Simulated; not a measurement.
## Calculated ¹¹⁵In nuclear quadrupole resonance for InAgP₂S₆

Cell: a computed structure from the Materials Project (it need not be an observed phase), taken as it stands.

```
CELL_PARAMETERS angstrom
6.21164 0.00000 0.00000
-3.10582 5.37944 0.00000
0.00000 0.00000 13.52045
ATOMIC_POSITIONS crystal
In 0.00000 0.00000 0.25000
In 0.00000 0.00000 0.75000
Ag 0.66667 0.33333 0.25000
Ag 0.33333 0.66667 0.75000
P 0.66667 0.33333 0.66727
P 0.66667 0.33333 0.83273
P 0.33333 0.66667 0.33273
P 0.33333 0.66667 0.16727
S 0.97110 0.31659 0.87476
S 0.34550 0.31659 0.62524
S 0.97110 0.65450 0.62524
S 0.68341 0.02890 0.62524
S 0.31659 0.34550 0.12524
S 0.65450 0.97110 0.12524
S 0.02890 0.68341 0.12524
S 0.65450 0.68341 0.37476
S 0.02890 0.34550 0.37476
S 0.31659 0.97110 0.37476
S 0.68341 0.65450 0.87476
S 0.34550 0.02890 0.87476
```

Atoms are numbered from 1 in the order listed; like atoms form one site, named after its first atom.

Level of theory: DFT, r2SCAN, plane waves and PAW, scalar-relativistic, 500 eV cutoff, Γ-centred 5×5×2 k-points, Fermi–Dirac smearing 0.02 eV.

¹¹⁵In: I = 9/2, Q = 772.0 mb (year-2017 value). Static lattice, zero field.

(1) The simulated lines lie at 1.87, 3.75, 5.62, 7.50 MHz. What are |C_Q|, η and |V_zz| at In?

Answers

(1) For I = 9/2 and η = 0 the lines are |C_Q|/24 times 1, 2, 3 and 4; η shifts the lowest up most. Here |C_Q| = 45.0 MHz, η = 0.00 and |V_zz| = 2.41 × 10²¹ V/m². The calculation gives V_zz negative; the lines don't show the sign. The site has 6 S at 2.66 Å.

An axis of threefold or higher order runs through In, so V_zz lies along it and η is zero.

Without spin–orbit coupling (the program notes it for In) the gradients can shift by some per cent, and by up to a factor of two, as the program warns.

The run behind this (20 atoms in its input) took 70 s (wall time) on one thread of Arm Neoverse V2. Launch command: `dft run input.yaml --threads 1 --pin off --max-ram 2560MiB --backend cpu --events-out ev --progress --plain --runs-dir out`. The host was shared with other jobs. The program was a development build.
